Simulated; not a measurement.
## Z2 indices of ZnPt₃, calculated with an electronic-structure code

Space group Pm-3m (No. 221), 4 atoms in the cell of the first input below: a = 3.893 Å, b = 3.893 Å, c = 3.893 Å, α = 90.00°, β = 90.00°, γ = 90.00°.

The structure is a measured one, not always of the ambient phase, taken without relaxation (pressure 6.3 GPa with this functional, without spin–orbit coupling). Functional: PBE.

Input:

```yaml
crystal:
  lattice:
    - [3.8930008147, 0.0, 0.0]
    - [0.0, 3.8930008147, 0.0]
    - [0.0, 0.0, 3.8930008147]
  atoms:
    - { symbol: Zn, position: [0.0, 0.0, 0.0] }
    - { symbol: Pt, position: [0.0, 0.5, 0.5] }
    - { symbol: Pt, position: [0.5, 0.0, 0.5] }
    - { symbol: Pt, position: [0.5, 0.5, 0.0] }
basis:
  ecutwfc: 420
  ecutrho_ratio: 4
kpoints:
  mp_grid: { grid: [6, 6, 6] }
hamiltonian:
  xc: pbe
scf:
  occupations: { method: gaussian, width: 0.05 }
output:
  forces: true
  stress: true
  eigenvalues: true
  populations: true
  topological_invariants: true
magnetization:
  noncollinear: true
  spin_orbit: true
```

```bash
dft run input.yaml --threads 8 --pin off --max-ram 15360MiB --backend cpu --events-out ev --progress --plain --runs-dir out
```

Time: 80 s on 8 threads of Intel(R) Xeon(R) Processor @ 2.70GHz (shared host), peak memory 2 GiB.

Without spin–orbit coupling the gap on a 10×10×10 mesh is 0.00 eV (the bands touch or overlap there). With it, in a separate run (self-consistent on 6×6×6, bands on 12×12×12), the bands overlap in energy by 1.20 eV (an overlap on a mesh is a lower bound, as the extrema may lie between its points). The indices are those of the lowest 66 bands, and their direct separation from the next band is open.

Odd-parity bands among them at the eight time-reversal-invariant momenta (inversion centre at 0.000 0.000 0.000):

| k | odd bands |
| --- | --- |
| 0.0 0.0 0.0 | 22 |
| 0.0 0.0 0.5 | 30 |
| 0.0 0.5 0.0 | 30 |
| 0.0 0.5 0.5 | 30 |
| 0.5 0.0 0.0 | 30 |
| 0.5 0.0 0.5 | 30 |
| 0.5 0.5 0.0 | 30 |
| 0.5 0.5 0.5 | 26 |

**Question.** What are the Z2 indices by the rule of Fu and Kane?

**Answer.** Each Kramers pair counts once, so δ = (−1)^(odd bands / 2): −, −, −, −, −, −, −, −. The product of all eight gives ν0, the products over the planes k_i = 1/2 the weak indices: (0;000). Summing the odd pairs gives Z4 = 2, a double inversion that Z2 doesn't see. The Wilson-loop planes give (0;000).

**Question.** The cell is scaled in volume by 0.96 and 1.05 with the atoms carried along. Do the indices change?

**Answer.** No.

```json
{"volume ratio": "0.96", "pressure with spin–orbit coupling (GPa)": "17.1", "smallest direct separation sampled (eV)": "0.032", "at k": "0.03 0.04 0.04", "separation": "open", "Z2": "(0;000)"}
{"volume ratio": "1.00", "pressure with spin–orbit coupling (GPa)": "6.1", "smallest direct separation sampled (eV)": "0.055", "at k": "0.07 0.01 0.12", "separation": "open", "Z2": "(0;000)"}
{"volume ratio": "1.05", "pressure with spin–orbit coupling (GPa)": "-4.3", "smallest direct separation sampled (eV)": "0.031", "at k": "0.00 0.00 0.00", "separation": "open", "Z2": "(0;000)"}
```

Caveats: Z2 indices don't see topology that rests on crystal symmetry, and an even number of inversions cancels; bands overlap in energy, so the bands counted are not the filled states; the cell shown stands at 6.1 GPa, so it isn't this functional's equilibrium; the direct separation is only 0.031 eV at k = (0.00, 0.00, 0.00) and volume ratio 1.05, so the functional's gap error may put the bands on the wrong side of an inversion; the k-mesh was not tested.

The bands counted are topologically nontrivial although every Z2 index vanishes: the odd parity products cancel, while Z4 = 2 retains the double inversion. The large differences in odd-band count between momenta are not themselves a sign of inversion, since Bloch phases reverse the parity of orbitals on some Pt sublattices at the zone-face and edge points. At the zone centre and corner these phases are all even, so Pt d and s states are even and p states odd. The odd counts there probably include, besides the Pt semicore p shell, dispersive sp-derived states that have dropped below the top of the Pt d manifold.

The Z2 indices survive both compression and expansion, but this doesn't establish the same for Z4: exchanging a fourfold d level with an odd fourfold level at the zone centre would change Z4 and leave Z2 untouched. Nor do the data show that spin–orbit coupling drives the inversion, because no parities without it are given.
